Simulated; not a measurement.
**NaAsF6 (R-3) by several functionals**

All numbers come from an electronic-structure code. Non-magnetic throughout; all numbers are computed.

Structure: NaAsF6 (R-3) from a database structure, at its r2SCAN minimum. The symmetry is R-3 (No. 148, trigonal); a = 5.154 Å, c = 14.151 Å in the conventional setting, 13.56 Å³ an atom. Na is surrounded by 6 F at 2.29 Å; As is surrounded by 6 F at 1.74 Å; F is surrounded by 1 As at 1.74 Å and 1 Na at 2.29 Å.

```xyz
8
Lattice="2.5771 1.4879 4.7170 -2.5771 1.4879 4.7170 0.0000 -2.9757 4.7170" Properties=species:S:1:pos:R:3 pbc="T T T"
Na    0.0000    0.0000    7.0755
As    0.0000    0.0000    0.0000
F     0.6662   -1.7237    5.7229
F     1.1597    1.4388    5.7229
F    -1.8259    0.2849    5.7229
F    -0.6662    1.7237    8.4280
F    -1.1597   -1.4388    8.4280
F     1.8259   -0.2849    8.4280
```

Relaxed lattice by functional, symmetry kept:

| functional | k mesh | a (Å) | c (Å) | volume (Å³/atom) |
| --- | --- | --- | --- | --- |
| PBE | 6×6×6 | 5.538 | 14.293 | 15.82 |
| r2SCAN | 6×6×6 | 5.154 | 14.151 | 13.56 |

On this one geometry the levels give:

| level | k mesh | gap (eV) | kind | edges | least direct gap (eV) | rough cost |
| --- | --- | --- | --- | --- | --- | --- |
| PBE | 6×6×6 | 5.81 | indirect | F → Γ | 5.88 | 20 core-seconds |
| PBE+SOC | 6×6×6 | 5.81 | indirect | F → Γ | 5.86 | 2.3 core-minutes |
| r2SCAN | 6×6×6 | 6.68 | indirect | F → Γ | 6.75 | 29 core-seconds |
| HSE06 | 4×4×4 | 8.29 | indirect | F → Γ | 8.35 | 6 core-minutes |
| PBE0 | 4×4×4 | 9.07 | indirect | F → Γ | 9.14 | 6 core-minutes |

PBE: smearing of 0.02 eV; the others have fixed occupations.
Wave cutoffs: 420 eV, 500 eV (r2SCAN).
Costs come from shared machines and give only the order; PBE's includes the band path. The runs had 4 threads of Arm Neoverse V1, with other jobs on the host.

HSE06 gives an indirect gap of 8.29 eV, from F to Γ; the least direct gap is 8.35 eV at Γ. Spin-orbit coupling changes the PBE gap by -0.001 eV, to 5.81 eV.

r2SCAN covers 35 % of the step from PBE to HSE06, while HSE06 needs about 12 times r2SCAN's rough cost (on a coarser mesh). Spin-orbit coupling moves PBE's least or direct gap by up to 0.011 eV, so it can be left out where a tenth of an eV counts. All these functionals give a gap of the same kind, indirect.

Only the levels marked +SOC include spin-orbit coupling.
